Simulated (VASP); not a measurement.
CsPbF3, 5 atoms in the cell. Symmetry: Pm-3m, No. 221, cubic system. The conventional cell has a = 4.775 Å, b = 4.775 Å, c = 4.775 Å, α = 90.00°, β = 90.00°, γ = 90.00°. Around Cs (site symmetry m-3m) lie 12 F at 3.38 Å. Pb (site symmetry m-3m) has 6 F at 2.39 Å as nearest neighbours. F (site symmetry 4/mmm) is surrounded by 2 Pb at 2.39 Å. 

```yaml
Program: VASP 6.6.1
Task: relaxation of cell and atoms
Functional: PBE
Potentials_or_basis: VASP PAW PBE potentials, release 64 (Cs_sv, Pb_d, F)
Cutoff: 600 eV
k_mesh: 6 × 6 × 6
Occupations: gaussian, width 0.02 eV
Spin: no spin polarisation
Dipole_correction: no
Further_INCAR_settings: ALGO = Normal; EDIFF = 1e-07; IBRION = 2; EDIFFG = -0.005; NSW = 100; ISIF = 3
```

Potentials or basis: VASP PAW PBE potentials, release 64 (Cs_sv, Pb_d, F).

The run is started by

```console
$ cat potpaw_PBE.64/Cs_sv/POTCAR potpaw_PBE.64/Pb_d/POTCAR potpaw_PBE.64/F/POTCAR > POTCAR
$ mpirun -np 1 vasp_std > vasp.out
```

Hardware: 1 thread of Intel(R) Xeon(R) 6975P-C (Granite Rapids), on a shared host.

**Question.** How long does it take, and how much memory?

**Answer.** It took 100 s on 1 thread of Intel(R) Xeon(R) 6975P-C (Granite Rapids) (shared host), peak memory 0.29 GiB. Counts: scf iterations 36, k points 20, ion steps 3.
